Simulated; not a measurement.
Write the native input for the program that does the following.

```yaml
Task: single point
Functional: HSE06 form with a typed share of exact exchange
Potentials_or_basis: built-in PAW
Cutoff: "420 eV (not typed: the program's choice for these potentials)"
k_mesh: 4 × 4 × 4
Occupations: fermi-dirac, width 0.05 eV
Spin: no spin polarisation
Share_of_exact_exchange: 0.35
```

Crystal: BiTe3.

```
CELL_PARAMETERS angstrom
2.15840 1.24615 8.29153
-2.15840 1.24615 8.29153
0.00000 -2.49230 8.29153
ATOMIC_POSITIONS crystal
Bi 0.60743 0.60743 0.60743
Te 0.19482 0.19482 0.19482
Te 0.02272 0.02272 0.02272
Te 0.77652 0.77652 0.77652
```

The cell comes from a database or a generator and needn't be the stable form of this composition.

One way to write it, as run:

input.yaml

```yaml
crystal:
  lattice:
    - [2.1583991894, 1.246152353, 8.2915284248]
    - [-2.1583991894, 1.246152353, 8.2915284248]
    - [0.0, -2.492304706, 8.2915284248]
  atoms:
    - { symbol: Bi, position: [0.607435, 0.607435, 0.607435] }
    - { symbol: Te, position: [0.19482, 0.19482, 0.19482] }
    - { symbol: Te, position: [0.022723, 0.022723, 0.022723] }
    - { symbol: Te, position: [0.776523, 0.776523, 0.776523] }
hamiltonian:
  xc:
    exchange: pbe
    correlation: pbe
    exx: { coeff: 0.35, omega: 0.2078699 }
  pseudopotentials: { kind: paw }
kpoints:
  mp_grid: { grid: [4, 4, 4] }
scf:
  occupations: { method: fermi_dirac, width: 0.05 }
output:
  forces: true
  stress: true
  eigenvalues: true
```

Potentials or basis: built-in PAW.

Command:

```sh
$ dft run input.yaml --threads 2 --pin off --max-ram 5632MiB --backend cpu --events-out ev --progress --plain --runs-dir out
```

Results of the run:

```
Pressure               : -2.8 GPa
Largest force          : 0.275 eV/Å
Band gap on the k mesh : none (metal or under the smearing width)
```

Caveat: the k mesh is coarse (spacing up to 0.42 Å⁻¹), so the values aren't converged, least of all with exact exchange; spin-orbit coupling is left out, which moves the levels of the heavy elements; the PAW data sets come from PBE, with cores solved anew for the run's functional, which leaves a small shift of forces and pressure; the thresholds are loose for stress.

It took 110 s on 2 threads of Arm Neoverse V1 (shared host), peak memory 2.2 GiB.
